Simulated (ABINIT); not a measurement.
# Nb (Im-3m) in ABINIT: a series of runs, part 2 of 3

ABINIT 10.8.3 (patched build). Earlier steps stand in the parts before.

### Step 3. Equation of state, LDA-PZ

Contents of run.abi:

```
# Datasets: one volume each
ndtset 7
getwfk -1
scalecart1 3*0.9795861087
scalecart2 3*0.9864848297
scalecart3 3*0.9932883884
scalecart4 3*1.0000000000
scalecart5 3*1.0066227096
scalecart6 3*1.0131594038
scalecart7 3*1.0196128224

# Pseudopotentials
pp_dirpath "./"
pseudos "Nb.LDA_PW-JTH.xml"

# Structure
acell 2.8820459413 2.8820459413 2.8820459413 Angstrom
rprim
    -0.5773502692     0.5773502692     0.5773502692
     0.5773502692    -0.5773502692     0.5773502692
     0.5773502692     0.5773502692    -0.5773502692
ntypat 1
znucl 41
natom 1
typat 1
xred
     0.0000000000     0.0000000000     0.0000000000

# Plane-wave basis
ecut 408.170794 eV
pawecutdg 30.0

# k points
kptopt 1
ngkpt 11 11 11
nshiftk 1
shiftk 0.0 0.0 0.0

# Exchange and correlation
ixc 2

# Bands and occupations
nband 11
occopt 3
tsmear 0.05 eV

# SCF cycle
nstep 100
tolvrs 1.0e-9

# Output
iomode 3
prtwf 1
prtden 0
prteig 0
prtebands 0
enunit 2
```

Potentials or basis: JTH PAW LDA v2.0.

Started as:

```sh
> abinit run.abi > log 2>&1
```

run.abo:

```text
.Version 10.8.3 of ABINIT
 DATASET    1 : space group Im -3 m (#229); Bravais cI (body-center cubic)
================================================================================
 Values of the parameters that define the memory need for DATASET  1.
     intxc =       0    ionmov =       0      iscf =      17    lmnmax =      18
     lnmax =       6     mgfft =      20  mpssoang =       3    mqgrid =    3001
     natom =       1  nloc_mem =       2    nspden =       1   nspinor =       1
    nsppol =       1      nsym =      48    n1xccc =       1    ntypat =       1
    occopt =       3   xclevel =       1
       mpw =         335          nfft =        8000          nkpt =          56
 PAW method is used; the additional fine FFT grid is defined by:
   mgfftf=        30    nfftf =     27000
================================================================================
================================================================================
[... 71 lines left out ...]
 DATASET    7 : space group Im -3 m (#229); Bravais cI (body-center cubic)
================================================================================
 Values of the parameters that define the memory need for DATASET  7.
     intxc =       0    ionmov =       0      iscf =      17    lmnmax =      18
     lnmax =       6     mgfft =      20  mpssoang =       3    mqgrid =    3001
     natom =       1  nloc_mem =       2    nspden =       1   nspinor =       1
    nsppol =       1      nsym =      48    n1xccc =       1    ntypat =       1
    occopt =       3   xclevel =       1
       mpw =         374          nfft =        8000          nkpt =          56
 PAW method is used; the additional fine FFT grid is defined by:
   mgfftf=        30    nfftf =     27000
================================================================================
================================================================================

--------------------------------------------------------------------------------
------------- Echo of variables that govern the present computation ------------
--------------------------------------------------------------------------------
 -outvars: echo values of preprocessed input variables --------
            acell      5.4462775113E+00  5.4462775113E+00  5.4462775113E+00 Bohr
              amu      9.29063800E+01
             ecut      1.50000000E+01 Hartree
           enunit           2
           getwfk          -1
                       outvar_i_n : Printing only first  50 k-points.
              ixc           2
           jdtset        1    2    3    4    5    6    7
                       outvar_i_n : Printing only first  50 k-points.
         kptrlatt       11    0    0      0   11    0      0    0   11
          kptrlen1     5.86860757E+01
          kptrlen2     5.90993716E+01
          kptrlen3     5.95069663E+01
          kptrlen4     5.99090526E+01
          kptrlen5     6.03058129E+01
          kptrlen6     6.06974200E+01
          kptrlen7     6.10840382E+01
            natom           1
            nband          11
           ndtset           7
            ngfft          20      20      20
          ngfftdg          30      30      30
             nkpt          56
            nstep         100
             nsym          48
           ntypat           1
                       prtocc : prtvol=0, do not print more k-points.
           occopt           3
        pawecutdg      3.00000000E+01 Hartree
           prtden           0
        prtebands           0
           prteig           0
            rprim1    -5.6556430356E-01  5.6556430356E-01  5.6556430356E-01
                       5.6556430356E-01 -5.6556430356E-01  5.6556430356E-01
                       5.6556430356E-01  5.6556430356E-01 -5.6556430356E-01
            rprim2    -5.6954728199E-01  5.6954728199E-01  5.6954728199E-01
                       5.6954728199E-01 -5.6954728199E-01  5.6954728199E-01
                       5.6954728199E-01  5.6954728199E-01 -5.6954728199E-01
            rprim3    -5.7347531844E-01  5.7347531844E-01  5.7347531844E-01
                       5.7347531844E-01 -5.7347531844E-01  5.7347531844E-01
                       5.7347531844E-01  5.7347531844E-01 -5.7347531844E-01
            rprim4    -5.7735026920E-01  5.7735026920E-01  5.7735026920E-01
                       5.7735026920E-01 -5.7735026920E-01  5.7735026920E-01
                       5.7735026920E-01  5.7735026920E-01 -5.7735026920E-01
            rprim5    -5.8117389237E-01  5.8117389237E-01  5.8117389237E-01
                       5.8117389237E-01 -5.8117389237E-01  5.8117389237E-01
                       5.8117389237E-01  5.8117389237E-01 -5.8117389237E-01
            rprim6    -5.8494785453E-01  5.8494785453E-01  5.8494785453E-01
                       5.8494785453E-01 -5.8494785453E-01  5.8494785453E-01
                       5.8494785453E-01  5.8494785453E-01 -5.8494785453E-01
            rprim7    -5.8867373749E-01  5.8867373749E-01  5.8867373749E-01
                       5.8867373749E-01 -5.8867373749E-01  5.8867373749E-01
                       5.8867373749E-01  5.8867373749E-01 -5.8867373749E-01
          spgroup         229
           tolvrs      1.00000000E-09
           tsmear      1.83746611E-03 Hartree
            typat      1
           useylm           1
                       outvars : Printing only first  50 k-points.
            znucl       41.00000

================================================================================

 chkinp: Checking input parameters for consistency, jdtset=   1.

 chkinp: Checking input parameters for consistency, jdtset=   2.
[... 43 lines left out ...]
 getcut : COMMENT -
  Note that boxcut > 2.2 ; recall that boxcut=Gcut(box)/Gcut(sphere) = 2
  is sufficient for exact treatment of convolution.
  Such a large boxcut is a waste : you could raise ecut
  e.g. ecut=   39.009241 Hartrees makes boxcut=2

--- Pseudopotential description ------------------------------------------------
- pspini: atom type   1  psp file is ./Nb.LDA_PW-JTH.xml
 Pseudopotential format is: paw10
 basis_size (lnmax)=  6 (lmn_size= 18), orbitals=   0   0   1   1   2   2
 Spheres core radius: rc_sph= 2.22094190
 Shapefunction is BESSEL type: shapef(r,l)=aa(1,l)*jl(q(1,l)*r)+aa(2,l)*jl(q(2,l)*r)
 Radius for shape functions =  1.90969629
 Compensation charge density is not taken into account in XC energy/potential

   2.00986716E+02                                ecore*ucvol(ha*bohr**3)
--------------------------------------------------------------------------------

[... 1255 lines left out ...]
-Cartesian components of stress tensor (GPa)         [Pressure= -2.0345E+01 GPa]
- sigma(1 1)=  2.03447798E+01  sigma(3 2)=  0.00000000E+00
- sigma(2 2)=  2.03447798E+01  sigma(3 1)=  0.00000000E+00
- sigma(3 3)=  2.03447798E+01  sigma(2 1)=  0.00000000E+00

== END DATASET(S) ==============================================================
================================================================================

 -outvars: echo values of variables after computation  --------
            acell      5.4462775113E+00  5.4462775113E+00  5.4462775113E+00 Bohr
           etotal1    -5.7721199584E+01
           etotal2    -5.7720948278E+01
           etotal3    -5.7720381649E+01
           etotal4    -5.7719547239E+01
           etotal5    -5.7718457719E+01
           etotal6    -5.7717139519E+01
           etotal7    -5.7715612440E+01
            fcart1    -0.0000000000E+00 -0.0000000000E+00 -0.0000000000E+00
            fcart2    -0.0000000000E+00 -0.0000000000E+00 -0.0000000000E+00
            fcart3    -0.0000000000E+00 -0.0000000000E+00 -0.0000000000E+00
            fcart4    -0.0000000000E+00 -0.0000000000E+00 -0.0000000000E+00
            fcart5    -0.0000000000E+00 -0.0000000000E+00 -0.0000000000E+00
            fcart6    -0.0000000000E+00 -0.0000000000E+00 -0.0000000000E+00
            fcart7    -0.0000000000E+00 -0.0000000000E+00 -0.0000000000E+00
            rprim1    -5.6556430356E-01  5.6556430356E-01  5.6556430356E-01
                       5.6556430356E-01 -5.6556430356E-01  5.6556430356E-01
                       5.6556430356E-01  5.6556430356E-01 -5.6556430356E-01
[... 17 lines left out ...]
                       5.8867373749E-01  5.8867373749E-01 -5.8867373749E-01
           strten1     8.7385680456E-05  8.7385680456E-05  8.7385680456E-05
                       0.0000000000E+00  0.0000000000E+00  0.0000000000E+00
           strten2     2.1110131481E-04  2.1110131481E-04  2.1110131481E-04
                       0.0000000000E+00  0.0000000000E+00  0.0000000000E+00
           strten3     3.2558272214E-04  3.2558272214E-04  3.2558272214E-04
                       0.0000000000E+00  0.0000000000E+00  0.0000000000E+00
           strten4     4.3013368925E-04  4.3013368925E-04  4.3013368925E-04
                       0.0000000000E+00  0.0000000000E+00  0.0000000000E+00
           strten5     5.2585959139E-04  5.2585959139E-04  5.2585959139E-04
                       0.0000000000E+00  0.0000000000E+00  0.0000000000E+00
           strten6     6.1286753555E-04  6.1286753555E-04  6.1286753555E-04
                       0.0000000000E+00  0.0000000000E+00  0.0000000000E+00
           strten7     6.9150501158E-04  6.9150501158E-04  6.9150501158E-04
                       0.0000000000E+00  0.0000000000E+00  0.0000000000E+00
 Calculation completed.
```

What came out:

* Equilibrium volume: 17.22 Å³/atom (rough: see the caveat)
* Bulk modulus: 191 GPa (rough)

Energy against volume, from the lowest point:
| volume (Å³/atom) | energy (meV/atom) |
| --- | --- |
| 17.322 | 0.00 |
| 17.691 | 6.84 |
| 18.060 | 22.26 |
| 18.428 | 44.96 |
| 18.797 | 74.61 |
| 19.165 | 110.48 |
| 19.534 | 152.03 |

Caveat: the cutoff is too short for stress, so the log's stress isn't used; pressures at fixed basis lie under the slope of the energies; the minimum lies near or beyond the end of the volumes run.

### Step 4. Equation of state, PBEsol

Contents of run.abi:

```
# Datasets: one volume each
ndtset 7
getwfk -1
scalecart1 3*0.9795861087
scalecart2 3*0.9864848297
scalecart3 3*0.9932883884
scalecart4 3*1.0000000000
scalecart5 3*1.0066227096
scalecart6 3*1.0131594038
scalecart7 3*1.0196128224

# Pseudopotentials
pp_dirpath "./"
pseudos "Nb.GGA_PBE-JTH.xml"

# Structure
acell 3*1.0 Angstrom
rprim
    -1.6639500000     1.6639500000     1.6639500000
     1.6639500000    -1.6639500000     1.6639500000
     1.6639500000     1.6639500000    -1.6639500000
ntypat 1
znucl 41
natom 1
typat 1
xred
     0.0000000000     0.0000000000     0.0000000000

# Plane-wave basis
ecut 21.0
pawecutdg 42.0

# k points
kptopt 1
ngkpt 11 11 11
nshiftk 1
shiftk 0.0 0.0 0.0

# Exchange and correlation
ixc -116133

# Bands and occupations
nband 11
occopt 3
tsmear 0.05 eV

# SCF cycle
nstep 100
tolvrs 1.0e-9

# Output
iomode 3
prtwf 1
prtden 0
prteig 0
prtebands 0
enunit 1
```

Potentials or basis: JTH PAW PBE v2.0.

Started as:

```sh
> abinit run.abi > log 2>&1
```

Results (log left out):

```yaml
Equilibrium_volume: 17.59 Å³/atom
Bulk_modulus: 183 GPa
Pressure_derivative_of_the_bulk_modulus: 3.4
```

Energy against volume, from the lowest point:
| volume (Å³/atom) | energy (meV/atom) |
| --- | --- |
| 17.322 | 2.14 |
| 17.691 | 0.00 |
| 18.060 | 6.44 |
| 18.428 | 20.76 |
| 18.797 | 42.18 |
| 19.165 | 70.17 |
| 19.534 | 104.12 |

Caveat: pressures at fixed basis lie under the slope of the energies; the PAW data sets were made with another functional, which shifts forces and pressure a little.

### Step 5. Band structure, LDA

Contents of run.abi:

```
# Datasets: ground state, then fixed potential
ndtset 2

# Pseudopotentials
pp_dirpath "./"
pseudos "Nb.upf"

# Structure
acell 3*1.0 Angstrom
rprim
    -1.6639500000     1.6639500000     1.6639500000
     1.6639500000    -1.6639500000     1.6639500000
     1.6639500000     1.6639500000    -1.6639500000
ntypat 1
znucl 41
natom 1
typat 1
xcart
     0.0000000000     0.0000000000     0.0000000000

# Plane-wave basis
ecut 41.0

# Exchange and correlation
ixc 7

# Bands and occupations
occopt 3
tsmear 0.00183747

# SCF cycle
nstep 100

# Output
iomode 3
prtwf 0
prteig 0
prtebands 0
prtden1 1
prtvha1 1
prtvclmb1 1
prtpot1 1
prtelf1 1

# Dataset 1
kptopt1 1
ngkpt1 11 11 11
nshiftk1 1
shiftk1 0.0 0.0 0.0
nband1 11
tolvrs1 1.0e-10

# Dataset 2: bands along G-H-N-G-P-H
iscf2 -2
getden2 1
nband2 15
nbdbuf2 2
tolwfr2 1.0e-12
kptopt2 -5
ndivsm2 8
prteig2 1
prtvol2 -3
kptbounds2
     0.0000000000     0.0000000000     0.0000000000
     0.5000000000    -0.5000000000     0.5000000000
     0.0000000000     0.0000000000     0.5000000000
     0.0000000000     0.0000000000     0.0000000000
     0.2500000000     0.2500000000     0.2500000000
     0.5000000000    -0.5000000000     0.5000000000
```

Potentials or basis: PseudoDojo NC SR LDA v0.4 stringent.

Started as:

```sh
> abinit run.abi > log 2>&1
```

It converged, with:

- Free energy: -1696.4797 eV
- Pressure: -11.5 GPa
- Band gap on the k mesh: none (metal or under the smearing width)
- Valence electrons inside the program's atomic spheres: Nb 9.42 (radii [1.0584] Å)

Levels at the corners of the path, in eV from the Fermi level:
```
point  band 4  band 5  band 6  band 7  band 8  band 9
    Γ  -29.62   -5.84    0.39    0.39    0.39    3.21
    H  -30.49   -3.57   -3.57    5.50    5.50    5.50
    N  -29.63   -3.60   -1.57    2.27    3.23    3.89
    Γ  -29.62   -5.84    0.39    0.39    0.39    3.21
    P  -30.26   -1.03   -1.03   -1.03    4.01    4.01
    H  -30.49   -3.57   -3.57    5.50    5.50    5.50
```

(Part 2 of 3 ends here.)
